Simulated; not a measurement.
Zn2SeS, 4 atoms in the cell. It takes space group R3m (No. 160, trigonal). The conventional cell has a = 3.907 Å, b = 3.907 Å, c = 19.151 Å, α = 90.00°, β = 90.00°, γ = 120.00°. Se (site symmetry 3m) has 4 Zn at 2.42 to 2.45 Å as nearest neighbours. Around Zn (site symmetry 3m) lie 3 S at 2.37 Å and 1 Se at 2.45 Å. Around Zn (site symmetry 3m) lie 1 S at 2.33 Å and 3 Se at 2.42 Å. S (site symmetry 3m) has 4 Zn at 2.33 to 2.37 Å as nearest neighbours. The cell comes from a database or a generator and needn't be the stable form of this composition.

| Item | Value |
| --- | --- |
| Program | unnamed code |
| Task | band structure |
| Functional | PBEsol |
| Potentials or basis | built-in PAW |
| Cutoff | 420 eV (not typed: the program's choice for these potentials) |
| k mesh | 8 × 8 × 8 |
| Occupations | fermi-dirac, width 0.05 eV |
| Spin | no spin polarisation |
| Path | [["G", "L", "B1"], ["B", "Z", "G", "X"], ["Q", "F", "P1", "Z"], ["L", "P"]] |
| Points for each segment of the path | 14 |

Potentials or basis: built-in PAW.

Command:

```console
$ dft run input.yaml --threads 2 --pin off --max-ram 5632MiB --backend cpu --events-out ev --progress --plain --runs-dir out
```

Hardware: 2 threads of Arm Neoverse V1, with other jobs on the host.

Question: How long does it take, and how much memory?

Answer: Wall time 25 s on 2 threads of Arm Neoverse V1 (shared host), peak memory 0.46 GiB. Counts: scf iterations 8, plane waves 1701, k points 65, bands 33.
